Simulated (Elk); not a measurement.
# TaNi2: Kohn–Sham core eigenvalues

```
Ta Ni
1.0
    -1.58000    1.58000    3.97500
     1.58000   -1.58000    3.97500
     1.58000    1.58000   -3.97500
Ta Ni
1 2
Cartesian
  0.0000 0.0000 0.0000
  0.0000 0.0000 2.6474
  0.0000 0.0000 5.3027
```

Atom numbers follow the list: Ta1, Ni2, Ni3.

The cell comes from COD entry 1522278, which wasn't checked; take it as a given geometry.

Theory: Elk 11.2.3 with local patches, DFT, PBE, all-electron APW+lo, Dirac cores, scalar-relativistic bands.

Settings: a Γ-centred 13×13×13 k mesh, Fermi–Dirac smearing of 0.0544 eV, R·Kmax = 8 on the mean sphere radius, lmax = 10, spin-polarised from start moments Ni2 up, Ni3 up (the moments died away, and the run ended non-magnetic); no run of a second program bears this one out, and levels, gaps and moments can depend on Elk's basis and start.

Levels are Kohn–Sham eigenvalues in eV below the Fermi level. Cores are solved by the Dirac equation on point nuclei, without Breit or QED terms; the bands are scalar-relativistic. These are initial-state values: measured binding energies are usually larger (except deep s levels of the heaviest atoms), while splittings and shifts carry over better.

Ta1 (sphere radius 2.43 bohr, 70.55 e inside): 1s 67275.8, 2s 11547.3, 2p1/2 11034.2, 2p3/2 9763.9, 3s 2641.6, 3p1/2 2413.9, 3p3/2 2140.4, 3d3/2 1756.52, 3d5/2 1696.95, 4s 534.86, 4p1/2 441.02, 4p3/2 378.05, 4d3/2 224.00, 4d5/2 212.44
Ni2 (sphere radius 2.08 bohr, 26.61 e inside): 1s 8202.7, 2s 973.84, 2p1/2 848.45, 2p3/2 830.97, 3s 103.31

(1) What are the spin–orbit splittings of the core shells of Ni2?

Answers

(1) 2p 17.5 eV.

Run time: the Elk run behind this (3 atoms in its input) needed 55 min of wall time on one thread (processor not recorded). The command was `OMP_NUM_THREADS=1 elk`.
